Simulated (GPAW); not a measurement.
# Ge (Fmmm) in GPAW: further runs

The runs below take Ge through relaxation of cell and atoms, with PBEsol+D3(BJ), PBEsol+D3(BJ)+ATM.

All numbers are computed with GPAW 26.7.0; they aren't measurements. Logs are shortened: lines on timing, memory, paths and dates and some standing lists are left out, and cuts for length are marked. The log counts tension as positive stress, the text compression.

**1. The structure**

It takes space group Fmmm (No. 69, orthorhombic). Conventional cell: a = 5.261 Å, b = 5.771 Å, c = 10.231 Å, α = 90.00°, β = 90.00°, γ = 90.00°. Ge (site symmetry m2m) is surrounded by 5 Ge at 2.61 to 2.73 Å. Ge (site symmetry mm2) is surrounded by 6 Ge at 2.71 to 2.96 Å.

This isn't the form of Ge at room conditions, which is diamond.

**2. Relaxation of cell and atoms, PBEsol+D3(BJ)**

run.py

```python
from ase import Atoms
from ase.calculators.mixing import SumCalculator
from ase.filters import FrechetCellFilter
from ase.io import write
from ase.optimize import BFGS
from dftd3.ase import DFTD3
from gpaw import GPAW, PW, setup_paths

setup_paths.insert(0, '.')

atoms = Atoms(['Ge', 'Ge', 'Ge', 'Ge'],
              cell=[[0.0, 2.88574, 5.115665],
                    [2.630497, 0.0, 5.115665],
                    [2.630497, 2.88574, 0.0]],
              scaled_positions=[[0.72649, 0.27351, 0.72649],
                                [0.27351, 0.72649, 0.27351],
                                [0.218133, 0.218133, 0.781867],
                                [0.781867, 0.781867, 0.218133]],
              pbc=True)

calc = GPAW(mode=PW(600),
            xc='PBEsol',
            kpts={'size': (5, 5, 5), 'gamma': True},
            occupations={'name': 'fermi-dirac', 'width': 0.05},
            nbands=18,
            convergence={'density': 1e-05, 'forces': 0.0001},
            maxiter=150,
            txt='gpaw.txt')
atoms.calc = SumCalculator([calc, DFTD3(method='pbesol', damping='d3bj')])
opt = BFGS(FrechetCellFilter(atoms), trajectory='relax.traj', logfile='-')
done = opt.run(fmax=0.02, steps=60)
calc.write('gs.gpw')
write('result.traj', atoms)
print('Converged:', done)
print('Cell:', atoms.cell.cellpar().round(4))
print('Volume:', round(atoms.get_volume(), 4))
print(atoms.get_scaled_positions().round(5))
```

Potentials or basis: PAW data sets generated in the run's folder for this functional, pw.

The run is started by

```
$ gpaw-setup -f PBEsol Ge
$ OMP_NUM_THREADS=1 python run.py
```

gpaw.txt:

```text
__  _  _
 | _ |_)|_||  |
 |__||  | ||/\| - 26.7.0

Input parameters:
  mode=PW(ecut=600.0),
  convergence={'density': 1e-05, 'forces': 0.0001},
  kpts=MonkhorstPack(size=(5, 5, 5), gamma=True),
  maxiter=150,
  nbands=18,
  occupations=Occupations(name='fermi-dirac', width=0.05),
  xc=XC(name='PBEsol')

Diagonalizing LCAO Hamiltonian
Converting LCAO to pw mode

        Ge

         Ge

       Ge

        Ge

Atoms  # Å, Bohr magnetons
|   | symbol |        x |        y |        z |    initial magnetic moments |
|---|--------|----------|----------|----------|-----------------------------|
| 0 |     Ge | 2.630497 | 4.192923 | 5.115665 | ( 0.0000,  0.0000,  0.0000) |
| 1 |     Ge | 2.630497 | 1.578557 | 5.115665 | ( 0.0000,  0.0000,  0.0000) |
| 2 |     Ge | 2.630497 | 2.885740 | 2.231791 | ( 0.0000,  0.0000,  0.0000) |
| 3 |     Ge | 2.630497 | 2.885740 | 7.999539 | ( 0.0000,  0.0000,  0.0000) |

Unit cell  # Å
| periodic |        x |        y |        z |  lengths |    angles |
|----------|----------|----------|----------|----------|-----------|
|      yes | 0.000000 | 2.885740 | 5.115665 | 5.873459 | 72.057534 |
|      yes | 2.630497 | 0.000000 | 5.115665 | 5.752351 | 68.709205 |
|      yes | 2.630497 | 2.885740 | 0.000000 | 3.904742 | 39.233262 |

Number of symmetries: 8
Symmetry operations  # r_c * U_cc + t_c -> r_c
|   | kind |            matrix            |
|---|------|------------------------------|
| 0 |  σ   |  1, 0, 0,  1, 0,-1,  1,-1, 0 |
| 1 |  E   |  1, 0, 0,  0, 1, 0,  0, 0, 1 |
| 2 |  C2  |  0, 1,-1,  1, 0,-1,  0, 0,-1 |
| 3 |  σ   |  0, 1,-1,  0, 1, 0, -1, 1, 0 |
| 4 |  C2  |  0,-1, 1,  0,-1, 0,  1,-1, 0 |
| 5 |  σ   |  0,-1, 1, -1, 0, 1,  0, 0, 1 |
| 6 |  i   | -1, 0, 0,  0,-1, 0,  0, 0,-1 |
| 7 |  C2  | -1, 0, 0, -1, 0, 1, -1, 1, 0 |
[... 191 lines left out ...]
Atoms  # Å, Bohr magnetons
|   | symbol |        x |        y |        z |    initial magnetic moments |
|---|--------|----------|----------|----------|-----------------------------|
| 0 |     Ge | 2.623374 | 4.180260 | 5.100811 | ( 0.0000,  0.0000,  0.0000) |
| 1 |     Ge | 2.623374 | 1.574447 | 5.100811 | ( 0.0000,  0.0000,  0.0000) |
| 2 |     Ge | 2.623374 | 2.877354 | 2.224125 | ( 0.0000,  0.0000,  0.0000) |
| 3 |     Ge | 2.623374 | 2.877354 | 7.977497 | ( 0.0000,  0.0000,  0.0000) |

Unit cell  # Å
| periodic |         x |         y |         z |  lengths |    angles |
|----------|-----------|-----------|-----------|----------|-----------|
|      yes | -0.000000 |  2.877354 |  5.100811 | 5.856401 | 72.052643 |
|      yes |  2.623374 | -0.000000 |  5.100811 | 5.735884 | 68.711259 |
|      yes |  2.623374 |  2.877354 | -0.000000 | 3.893745 | 39.236098 |

Number of symmetries: 8
Symmetry operations  # r_c * U_cc + t_c -> r_c
|   | kind |            matrix            |
|---|------|------------------------------|
| 0 |  σ   |  1, 0, 0,  1, 0,-1,  1,-1, 0 |
| 1 |  E   |  1, 0, 0,  0, 1, 0,  0, 0, 1 |
| 2 |  C2  |  0, 1,-1,  1, 0,-1,  0, 0,-1 |
| 3 |  σ   |  0, 1,-1,  0, 1, 0, -1, 1, 0 |
| 4 |  C2  |  0,-1, 1,  0,-1, 0,  1,-1, 0 |
| 5 |  σ   |  0,-1, 1, -1, 0, 1,  0, 0, 1 |
| 6 |  i   | -1, 0, 0,  0,-1, 0,  0, 0,-1 |
| 7 |  C2  | -1, 0, 0, -1, 0, 1, -1, 1, 0 |
[... 159 lines left out ...]
|         16 |        15.364 |     0.000 |
|         17 |        15.958 |     0.000 |

No gap
No difference between direct/indirect transitions

Stress tensor  # eV/Ang^3
|         x |         y |        z |
|-----------|-----------|----------|
|  0.019213 | -0.000000 | 0.000000 |
| -0.000000 |  0.021346 | 0.000000 |
|  0.000000 |  0.000000 | 0.021727 |

Forces  # eV/Ang
|       x |        y |        z |
|---------|----------|----------|
| 0.00000 | -0.03472 | -0.00000 |  # Ge   0
| 0.00000 |  0.03472 |  0.00000 |  # Ge   1
| 0.00000 |  0.00000 | -0.07491 |  # Ge   2
| 0.00000 |  0.00000 |  0.07491 |  # Ge   3
[... 11 lines left out ...]
Atoms  # Å, Bohr magnetons
|   | symbol |        x |        y |        z |    initial magnetic moments |
|---|--------|----------|----------|----------|-----------------------------|
| 0 |     Ge | 2.544594 | 4.041584 | 4.936882 | ( 0.0000,  0.0000,  0.0000) |
| 1 |     Ge | 2.544594 | 1.530013 | 4.936882 | ( 0.0000,  0.0000,  0.0000) |
| 2 |     Ge | 2.544594 | 2.785798 | 2.140077 | ( 0.0000,  0.0000,  0.0000) |
| 3 |     Ge | 2.544594 | 2.785798 | 7.733687 | ( 0.0000,  0.0000,  0.0000) |

Unit cell  # Å
| periodic |        x |         y |         z |  lengths |    angles |
|----------|----------|-----------|-----------|----------|-----------|
|      yes | 0.000000 |  2.785798 |  4.936882 | 5.668640 | 72.001948 |
|      yes | 2.544594 | -0.000000 |  4.936882 | 5.554076 | 68.724417 |
|      yes | 2.544594 |  2.785798 | -0.000000 | 3.773014 | 39.273635 |

Number of symmetries: 8
Symmetry operations  # r_c * U_cc + t_c -> r_c
|   | kind |            matrix            |
|---|------|------------------------------|
| 0 |  σ   |  1, 0, 0,  1, 0,-1,  1,-1, 0 |
| 1 |  E   |  1, 0, 0,  0, 1, 0,  0, 0, 1 |
| 2 |  C2  |  0, 1,-1,  1, 0,-1,  0, 0,-1 |
| 3 |  σ   |  0, 1,-1,  0, 1, 0, -1, 1, 0 |
| 4 |  C2  |  0,-1, 1,  0,-1, 0,  1,-1, 0 |
| 5 |  σ   |  0,-1, 1, -1, 0, 1,  0, 0, 1 |
| 6 |  i   | -1, 0, 0,  0,-1, 0,  0, 0,-1 |
| 7 |  C2  | -1, 0, 0, -1, 0, 1, -1, 1, 0 |
[... 2713 lines left out ...]
SCF iterations
|iter     | |      energy | eigst |  dens |force |
|---------|-|-------------|-------|-------|------|
|iter:   1| |  -19.023955 | -1.62 |       |      |
|iter:   2| |  -19.014177 | -4.06 | -1.51 |      |
|iter:   3| |  -18.974924 | -3.17 | -1.55 |      |
|iter:   4| |  -18.973799 | -4.67 | -2.26 |      |
|iter:   5| |  -18.973808c| -6.07 | -2.90 |      |
|iter:   6| |  -18.973787c| -6.82 | -3.31 |      |
|iter:   7| |  -18.973789c| -7.92c| -3.71 |      |
|iter:   8| |  -18.973789c| -8.65c| -4.84 |      |
|iter:   9| |  -18.973789c| -9.43c| -5.50c|      |
|iter:  10| |  -18.973789c|-10.13c| -6.14c|-5.03c|

Converged in 10 steps
Energy contributions relative to reference atoms: (reference = -228223.039753)

Energy contributions:
  Kinetic:          45.086411
  Coulomb:         -38.735142
  Zero:             -0.018700
  External:          0.000000
  Xc:              -25.297385
  Entropy:          -0.017945
  Spinorbit:         0.000000
  ----------------------------
  Free energy:     -18.982761
  Extrapolated:    -18.973789
[... 189 lines left out ...]
SCF iterations
|iter     | |      energy | eigst |  dens |force |
|---------|-|-------------|-------|-------|------|
|iter:   1| |  -19.046686 | -1.42 |       |      |
|iter:   2| |  -19.035683 | -3.88 | -1.42 |      |
|iter:   3| |  -18.984908 | -3.08 | -1.45 |      |
|iter:   4| |  -18.983473 | -4.38 | -2.22 |      |
|iter:   5| |  -18.983396c| -5.71 | -2.82 |      |
|iter:   6| |  -18.983392c| -6.69 | -3.16 |      |
|iter:   7| |  -18.983393c| -7.81c| -3.62 |      |
|iter:   8| |  -18.983393c| -8.46c| -4.69 |      |
|iter:   9| |  -18.983393c| -9.27c| -5.40c|      |
|iter:  10| |  -18.983393c|-10.10c| -6.05c|-5.07c|

Converged in 10 steps
Energy contributions relative to reference atoms: (reference = -228223.039753)

Energy contributions:
  Kinetic:          44.492568
  Coulomb:         -38.204356
  Zero:             -0.018690
  External:          0.000000
  Xc:              -25.244957
  Entropy:          -0.015915
  Spinorbit:         0.000000
  ----------------------------
  Free energy:     -18.991351
  Extrapolated:    -18.983393
[... 1486 lines left out ...]
SCF iterations
|iter     | |      energy | eigst |  dens |force |
|---------|-|-------------|-------|-------|------|
|iter:   1| |  -18.998858 | -2.84 |       |      |
|iter:   2| |  -18.998672 | -5.16 | -2.29 |      |
|iter:   3| |  -18.997745c| -4.86 | -2.32 |      |
|iter:   4| |  -18.997717c| -5.97 | -3.01 |      |
|iter:   5| |  -18.997718c| -7.32 | -3.70 |      |
|iter:   6| |  -18.997718c| -8.20c| -4.10 |      |
|iter:   7| |  -18.997718c| -8.78c| -4.85 |      |
|iter:   8| |  -18.997718c| -9.43c| -5.49c|      |
|iter:   9| |  -18.997718c|-10.07c| -6.23c|-4.73c|

Converged in 9 steps
Energy contributions relative to reference atoms: (reference = -228223.039753)

Energy contributions:
  Kinetic:          45.628079
  Coulomb:         -39.158913
  Zero:             -0.018861
  External:          0.000000
  Xc:              -25.441189
  Entropy:          -0.013668
  Spinorbit:         0.000000
  ----------------------------
  Free energy:     -19.004552
  Extrapolated:    -18.997718
[... 621 lines left out ...]
SCF iterations
|iter     | |      energy | eigst |  dens |force |
|---------|-|-------------|-------|-------|------|
|iter:   1| |  -19.016924 | -1.45 |       |      |
|iter:   2| |  -19.014773 | -3.74 | -1.67 |      |
|iter:   3| |  -19.001399 | -3.71 | -1.70 |      |
|iter:   4| |  -19.001149 | -5.02 | -2.39 |      |
|iter:   5| |  -19.001165c| -6.62 | -3.02 |      |
|iter:   6| |  -19.001165c| -7.29 | -3.64 |      |
|iter:   7| |  -19.001165c| -7.70c| -4.32 |      |
|iter:   8| |  -19.001165c| -8.45c| -4.92 |      |
|iter:   9| |  -19.001165c| -9.34c| -5.52c|      |
|iter:  10| |  -19.001165c|-10.04c| -6.34c|-4.63c|

Converged in 10 steps
Energy contributions relative to reference atoms: (reference = -228223.039753)

Energy contributions:
  Kinetic:          46.173026
  Coulomb:         -39.612539
  Zero:             -0.019069
  External:          0.000000
  Xc:              -25.536478
  Entropy:          -0.012210
  Spinorbit:         0.000000
  ----------------------------
  Free energy:     -19.007270
  Extrapolated:    -19.001165
[... 469 lines left out ...]
Forces  # eV/Ang
|        x |        y |        z |
|----------|----------|----------|
| -0.00000 |  0.00425 |  0.00000 |  # Ge   0
|  0.00000 | -0.00425 | -0.00000 |  # Ge   1
| -0.00000 |  0.00000 | -0.00125 |  # Ge   2
|  0.00000 | -0.00000 |  0.00125 |  # Ge   3

# Writing to gs.gpw (mode='')
```

Run time: 12 min. Hardware: 1 thread of Arm Neoverse V1, shared host; peak memory 0.35 GiB.

What came out:

```yaml
Free_energy: -20.4100 eV
Relaxed_volume: 17.67 Å³/atom
Relaxed_cell: a = 5.437 Å, b = 5.273 Å, c = 3.945 Å, α = 70.62°, β = 66.19°, γ = 43.19°
Space_group_after_relaxing_to_0.05_Å: Cmmm (No. 65)
Energy_gained_by_relaxing: 50.1 meV/atom
Ionic_steps: 28
Pressure_after_relaxing: 0.0 GPa
Largest_force_after_relaxing: 0.004 eV/Å
Band_gap_on_the_k_mesh: none (metal or under the smearing width)
Dispersion_energy_per_atom: -0.349 eV
```

Forces on the atoms (eV/Å):
```
Ge   0.000  0.004  0.000
Ge   0.000 -0.004  0.000
Ge   0.000  0.000 -0.001
Ge   0.000  0.000  0.001
```

Step by step:
```tsv
step	energy change (eV)	largest force (eV/Å)	pressure (GPa)	volume (Å³)
1	0.0000	0.0832	-6.57	77.67
2	-0.0265	0.0750	-6.08	77.01
3	-0.1480	0.0919	1.27	69.99
4	-0.1524	0.0509	-0.17	71.09
5	-0.1527	0.0508	-0.06	70.99
6	-0.1540	0.0397	0.27	70.68
7	-0.1550	0.0228	0.38	70.56
8	-0.1559	0.0118	0.26	70.61
9	-0.1562	0.0173	0.06	70.73
10	-0.1563	0.0196	-0.04	70.80
11	-0.1563	0.0215	-0.12	70.86
12	-0.1564	0.0241	-0.15	70.87
13	-0.1564	0.0310	-0.09	70.82
14	-0.1567	0.0533	0.07	70.73
15	-0.1641	0.1088	-0.03	70.79
16	-0.1737	0.2118	-0.24	70.79
17	-0.1801	0.2399	0.17	70.60
18	-0.1826	0.2249	0.13	70.69
19	-0.1879	0.1284	-0.25	70.92
20	-0.1913	0.0667	-0.27	70.90
21	-0.1920	0.0761	-0.10	70.77
22	-0.1923	0.0760	0.03	70.68
23	-0.1928	0.0710	0.21	70.55
24	-0.1941	0.0572	0.43	70.40
25	-0.1964	0.0317	0.57	70.32
26	-0.1991	0.0145	0.43	70.41
27	-0.2004	0.0106	0.14	70.60
28	-0.2006	0.0042	-0.01	70.70
```

Final structure:
```xyz
4
Lattice="0.0000 2.9428 4.5723 2.6271 0.0000 4.5723 2.6271 2.9428 0.0000" Properties=species:S:1:pos:R:3 pbc="T T T"
Ge    2.6271    4.4051    4.5723
Ge    2.6271    1.4805    4.5723
Ge    2.6271    2.9428    2.2764
Ge    2.6271    2.9428    6.8681
```

Caveat: the real-space grid changes only in steps as the cell moves; pairwise dispersion overbinds metals, which lowers pressure and volume; the program warned that so skewed a cell can give wrong results.

**3. Relaxation of cell and atoms, PBEsol+D3(BJ)+ATM**

Edit run.py of step 2 so:

```diff
@@ -28,3 +28,3 @@
             txt='gpaw.txt')
-atoms.calc = SumCalculator([calc, DFTD3(method='pbesol', damping='d3bj')])
+atoms.calc = SumCalculator([calc, DFTD3(damping='d3bj', params_tweaks=dict(method='pbesol', atm=True))])
 opt = BFGS(FrechetCellFilter(atoms), trajectory='relax.traj', logfile='-')
```

Potentials or basis: PAW data sets generated in the run's folder for this functional, pw.

The run is started by

```
$ gpaw-setup -f PBEsol Ge
$ OMP_NUM_THREADS=1 python run.py
```

Run time: 12 min. Hardware: 1 thread of Arm Neoverse V1, shared host; peak memory 0.31 GiB.

The run converged. Its results:

```yaml
Free_energy: -20.2959 eV
Relaxed_volume: 17.76 Å³/atom
Relaxed_cell: a = 5.631 Å, b = 5.536 Å, c = 3.818 Å, α = 71.35°, β = 68.68°, γ = 39.97°
Space_group_after_relaxing_to_0.05_Å: Fmmm (No. 69)
Energy_gained_by_relaxing: 37.9 meV/atom
Ionic_steps: 27
Pressure_after_relaxing: 0.0 GPa
Band_gap_on_the_k_mesh: none (metal or under the smearing width)
Dispersion_energy_per_atom: -0.327 eV
```

Forces on the atoms (eV/Å):
```
Ge   0.000  0.000  0.000
Ge   0.000  0.000  0.000
Ge   0.000  0.000  0.002
Ge   0.000  0.000 -0.002
```

Stress tensor (GPa, compression positive):
```
 0.01  0.00  0.00
 0.00  0.05  0.00
 0.00  0.00 -0.06
```

The path:
```tsv
step	energy change (eV)	largest force (eV/Å)	pressure (GPa)	volume (Å³)
1	0.0000	0.0832	-6.29	77.67
2	-0.0243	0.0753	-5.82	77.03
3	-0.1356	0.0805	1.16	70.36
4	-0.1393	0.0441	-0.15	71.36
5	-0.1396	0.0440	-0.06	71.28
6	-0.1408	0.0330	0.27	70.97
7	-0.1417	0.0179	0.36	70.86
8	-0.1424	0.0108	0.22	70.93
9	-0.1426	0.0150	0.05	71.05
10	-0.1426	0.0162	-0.04	71.11
11	-0.1427	0.0168	-0.12	71.15
12	-0.1426	0.0166	-0.14	71.16
13	-0.1426	0.0226	-0.09	71.11
14	-0.1425	0.0275	-0.03	71.06
15	-0.1426	0.0302	0.02	71.01
16	-0.1427	0.0323	0.09	70.96
17	-0.1430	0.0343	0.15	70.90
18	-0.1438	0.0458	0.28	70.79
19	-0.1156	0.0977	2.05	69.59
20	-0.1459	0.0453	0.24	70.84
21	-0.1478	0.0484	0.35	70.78
22	-0.1463	0.0551	0.45	70.74
23	-0.1506	0.0275	0.30	70.83
24	-0.1513	0.0266	0.20	70.91
25	-0.1515	0.0266	0.07	71.00
26	-0.1516	0.0220	0.05	71.02
27	-0.1518	0.0025	0.00	71.05
```

Final structure:
```
Ge
1.0
     0.00000    2.79587    4.88797
     2.59944    0.00000    4.88797
     2.59944    2.79587    0.00000
Ge
4
Direct
  0.73385 0.26615 0.73385
  0.26615 0.73385 0.26615
  0.23386 0.23386 0.76614
  0.76614 0.76614 0.23386
```

Levels at points of the mesh, in eV from the Fermi level:
```csv
k point,band 6,band 7,band 8,band 9,band 10,band 11
"(0.00, 0.00, 0.00)",-2.45,-2.27,-1.87,-1.79,3.24,3.49
```

Caveat: the real-space grid changes only in steps as the cell moves; pairwise dispersion overbinds metals, which lowers pressure and volume; the program warned that so skewed a cell can give wrong results.
